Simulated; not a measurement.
Input, command and steps of a relaxation.

```yaml
crystal:
  lattice:
    - [0.0, 2.0850809807, 2.0850809807]
    - [2.0850809807, 0.0, 2.0850809807]
    - [2.0850809807, 2.0850809807, 0.0]
  atoms:
    - { symbol: Pt, position: [0.0, 0.0, 0.0] }
    - { symbol: H, position: [0.5, 0.5, 0.5] }
basis:
  ecutwfc: 500
kpoints:
  mp_grid: { grid: [14, 14, 14] }
hamiltonian:
  xc: r2scan
scf:
  occupations: { method: gaussian, width: 0.1 }
output:
  forces: true
  stress: true
  eigenvalues: true
relax:
  adjacent_minimum: "off"
  f_tol: 0.025
  max_steps: 70
  cell: { stress_tol: 0.12 }
```

```bash
dft run input.yaml --threads 2 --pin off --max-ram 5120MiB --backend cpu --events-out ev --progress --plain --runs-dir out
```

Level of theory: DFT r2SCAN, scalar-relativistic, plane waves, PAW.

Of 4 frames 4 are shown, positions in Å and forces in eV/Å; the SCF threshold varies from step to step. Steps run on the plane waves of an earlier cell, with a Pulay correction in the pressure. The basis is chosen afresh for the last frame, the zero of the energies, and can be on the way; energy and pressure step there, also at an unchanged geometry. The mark taken_back stands on steps that the optimiser undid.

```xyz
2
Lattice="0.0000 2.0851 2.0851 2.0851 0.0000 2.0851 2.0851 2.0851 0.0000" Properties=species:S:1:pos:R:3:forces:R:3 pbc="T T T" step=1 free_energy_over_end_meV_per_atom=0.02 pressure_GPa=-0.37
Pt    0.0000    0.0000    0.0000    0.0000    0.0000    0.0000
H     2.0851    2.0851    2.0851    0.0000    0.0000    0.0000
2
Lattice="0.0000 2.0818 2.0818 2.0818 0.0000 2.0818 2.0818 2.0818 0.0000" Properties=species:S:1:pos:R:3:forces:R:3 pbc="T T T" step=2 free_energy_over_end_meV_per_atom=0.05 pressure_GPa=0.74 taken_back
Pt    0.0000    0.0000    0.0000    0.0000    0.0000    0.0000
H     2.0818    2.0818    2.0818    0.0000    0.0000    0.0000
2
Lattice="0.0000 2.0840 2.0840 2.0840 0.0000 2.0840 2.0840 2.0840 0.0000" Properties=species:S:1:pos:R:3:forces:R:3 pbc="T T T" step=3 free_energy_over_end_meV_per_atom=0.00 pressure_GPa=0.00
Pt    0.0000    0.0000    0.0000    0.0000    0.0000    0.0000
H     2.0840    2.0840    2.0840    0.0000    0.0000    0.0000
2
Lattice="0.0000 2.0840 2.0840 2.0840 0.0000 2.0840 2.0840 2.0840 0.0000" Properties=species:S:1:pos:R:3:forces:R:3 pbc="T T T" step=4 free_energy_over_end_meV_per_atom=0.00 pressure_GPa=0.00
Pt    0.0000    0.0000    0.0000    0.0000    0.0000    0.0000
H     2.0840    2.0840    2.0840    0.0000    0.0000    0.0000
```

Time: 4 s on 2 threads of Intel(R) Xeon(R) 6975P-C (Granite Rapids) (shared host), peak memory 0.4 GiB.

Spin–orbit coupling is left out, which can shift energies with elements as heavy as these.